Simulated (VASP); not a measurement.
Set up this calculation in VASP 6.6.1, as the native input.

```
Task                   : single point
Functional             : PBEsol
Potentials or basis    : VASP PAW PBE potentials, release 64 (Ga_d, N)
Cutoff                 : 450 eV
k mesh                 : 3 × 3 × 2
Occupations            : gaussian, width 0.03 eV
Spin                   : no spin polarisation
Dq                     : -1
Further INCAR settings : LREAL = Auto; ALGO = Normal; EDIFF = 1e-05; NBANDS = 158; NELECT = 276.0
```

The structure of Ga15N16 (a cell with a defect) lies in POSCAR:

```
Ga15N16
1.0
    6.3800000000      0.0000000000      0.0000000000
   -3.1900000000      5.5252420762      0.0000000000
    0.0000000000      0.0000000000     10.3780000000
Ga N
15 16
Direct
    0.3333333333      0.1666666667      0.5000000000
    0.3333333333      0.6666666667      0.0000000000
    0.3333333333      0.6666666667      0.5000000000
    0.8333333333      0.1666666667      0.0000000000
    0.8333333333      0.1666666667      0.5000000000
    0.8333333333      0.6666666667      0.0000000000
    0.8333333333      0.6666666667      0.5000000000
    0.1666666667      0.3333333333      0.2500000000
    0.1666666667      0.3333333333      0.7500000000
    0.1666666667      0.8333333333      0.2500000000
    0.1666666667      0.8333333333      0.7500000000
    0.6666666667      0.3333333333      0.2500000000
    0.6666666667      0.3333333333      0.7500000000
    0.6666666667      0.8333333333      0.2500000000
    0.6666666667      0.8333333333      0.7500000000
    0.3333333333      0.1666666667      0.1875000000
    0.3333333333      0.1666666667      0.6875000000
    0.3333333333      0.6666666667      0.1875000000
    0.3333333333      0.6666666667      0.6875000000
    0.8333333333      0.1666666667      0.1875000000
    0.8333333333      0.1666666667      0.6875000000
    0.8333333333      0.6666666667      0.1875000000
    0.8333333333      0.6666666667      0.6875000000
    0.1666666667      0.3333333333      0.4375000000
    0.1666666667      0.3333333333      0.9375000000
    0.1666666667      0.8333333333      0.4375000000
    0.1666666667      0.8333333333      0.9375000000
    0.6666666667      0.3333333333      0.4375000000
    0.6666666667      0.3333333333      0.9375000000
    0.6666666667      0.8333333333      0.4375000000
    0.6666666667      0.8333333333      0.9375000000
```

One way to write it, as run:

INCAR

```
SYSTEM = Ga15N16
  PREC = Accurate
  ENCUT = 450
  EDIFF = 1E-5
  ISMEAR = 0
  SIGMA = 0.03
  LREAL = Auto
  LASPH = .TRUE.
  NELM = 120
  ALGO = Normal
  ISIF = 2
  LWAVE = .FALSE.
  LCHARG = .FALSE.
  GGA = PS
  NBANDS = 158
  LORBIT = 11
  NELECT = 276.0
```

KPOINTS

```
Automatic mesh
0
G
  3 3 2
  0 0 0
```

Potentials or basis: VASP PAW PBE potentials, release 64 (Ga_d, N).

Run with:

```console
$ cat potpaw_PBE.64/Ga_d/POTCAR potpaw_PBE.64/N/POTCAR > POTCAR
$ mpirun -np 1 vasp_std > vasp.out
```

Results of the run:

- Largest force: 1.467 eV/Å
- Band gap on the k mesh: none (metal or under the smearing width)
- Valence electrons inside the program's atomic spheres: Ga 11.89, 11.87, 11.88; N 3.62, 3.72, 3.73, 3.60

Caveat: the k mesh is coarse (spacing up to 0.38 Å⁻¹), so the values aren't converged; the cell is charged against a uniform background, so pressure and absolute levels hang on convention; the PAW data sets were made with another functional, which shifts forces and pressure a little; the cell's inner coordinates are idealised or old, which leaves forces on the atoms.

Wall time 17 min on 1 thread of Intel(R) Xeon(R) Platinum 8488C (Sapphire Rapids), on a shared host, peak memory 0.49 GiB.
